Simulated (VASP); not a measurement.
Runs of VASP 6.6.1 on NdN. The structure is cubic, space group Fm-3m (No. 225). The conventional cell has a = 5.132 Å, b = 5.132 Å, c = 5.132 Å, α = 90.00°, β = 90.00°, γ = 90.00°. Nd (site symmetry m-3m) has 6 N at 2.57 Å as nearest neighbours. Around N (site symmetry m-3m) lie 6 Nd at 2.57 Å. 

```csv
task,level,potentials or basis,spin,U,cutoff (eV),smearing,further INCAR settings,LDAUTYPE,hund's J,other keys,gap on the mesh (eV),pressure (GPa),moment (μB)
hyperfine couplings,r2SCAN+D3(BJ)+U,"VASP PAW PBE potentials, release 64 (Nd, N)","collinear, random start",Nd f U = 8 eV,520,gaussian 0.1 eV,ALGO = Normal; EDIFF = 1e-06,-,-,-,(a),0.1,3.00
density of states,PBE+U,"VASP PAW PBE potentials, release 64 (Nd_3, N), 4f in core","collinear, zero start","Nd f U = 7 eV, J = 1.0 eV",520,tetrahedron,ALGO = Fast; EDIFF = 1.00e-07,1,1,NELMIN = 4,none,2.5,0.00
single point,RPBE,"VASP PAW PBE potentials, release 64 (Nd_3, N), 4f in core","collinear, ferromagnetic start",-,600,gaussian 0.02 eV,ALGO = Normal; EDIFF = 1.00e-07,-,-,-,none,5.5,0.00
single point,RPBE,"VASP PAW PBE potentials, release 64 (Nd_3, N), 4f in core","collinear, ferromagnetic start",-,600,gaussian 0.02 eV,ALGO = Fast; EDIFF = 1e-06,-,-,-,none,5.5,0.00
```

Alike in all rows: cell as given; k mesh 9 × 9 × 9.

Question: Fill in the values left out.

Answer: (a) 0.15.

Caveats: the magnetic or orbital state may not be the lowest; spin-orbit coupling is left out, which moves the levels of the heavy elements; the PAW data sets were made with another functional, which shifts forces and pressure a little (some runs); the 4f electrons are frozen in the core as for a trivalent ion, so they carry no moment and show no levels (some runs); an odd mesh through Γ misses points on the zone boundary, where band edges often lie (some runs); U is put on an f shell that these potentials keep in the core, so it has next to no effect (some runs); tetrahedron occupations give inexact forces and stress in metals (some runs).

A k mesh can miss the band edges, and the runs leave out spin-orbit coupling on Nd.

A gap of «none» marks a metal or a gap under the smearing width.

The runs don't all hold the same shells in valence.

Timing: 4 timed runs behind this (inputs of 2 atoms) took 44 s to 10 min of wall time each, on one MPI rank of Intel Xeon Platinum 8488C (Sapphire Rapids). Launch command of the longest: `mpirun -np 1 vasp_std > vasp.out`. The hosts were shared with other jobs, which can slow a run.
